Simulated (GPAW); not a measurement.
The system is TiRh.

```xyz
2
Lattice="3.1152 0.0000 0.0000 0.0000 3.1152 0.0000 0.0000 0.0000 3.1152" Properties=species:S:1:pos:R:3 pbc="T T T"
Rh    0.0000    0.0000    0.0000
Ti    1.5576    1.5576    1.5576
```

The cell comes from a database or a generator and needn't be the stable form of this composition.

```yaml
Program: GPAW 26.7.0
Task: single point
Functional: PBEsol
Potentials_or_basis: PAW data sets generated in the run's folder for this functional
Cutoff: 600 eV
Basis: pw
k_mesh: 9 × 9 × 9
Occupations: fermi-dirac, width 0.05 eV
Spin: no spin polarisation
```

On this cell: pressure -7.2 GPa; largest force zero by symmetry; band gap on the k mesh none (metal or under the smearing width).

The same run follows on a disturbed copy (atoms moved at random, drawn with an rms of 0.05 Å):

```
Rh Ti
1.0
     3.11520    0.00000    0.00000
     0.00000    3.11520    0.00000
     0.00000    0.00000    3.11520
Rh Ti
1 1
Cartesian
  -0.0292 0.0282 0.0481
  1.5810 1.5495 1.5142
```

Task: What changes?

Result: The energy (extrapolated to zero smearing) moves by +11.5 meV/atom; pressure -6.5 GPa; largest force 0.414 eV/Å; band gap on the k mesh none (metal or under the smearing width).

Forces in eV/Å, atoms in the order of the input:
```
Rh   0.197 -0.136 -0.338
Ti  -0.197  0.136  0.338
```

Stress tensor (GPa, compression positive):
```
-6.36 -0.08 -0.18
-0.08 -6.24  0.13
-0.18  0.13 -6.86
```

Of two timed runs behind this (PBEsol single point; inputs of 2 atoms), the shorter took 20 s of wall time and the longer 2.9 min, on one thread of Arm Neoverse V2. The hosts were shared with other jobs, which can slow a run.
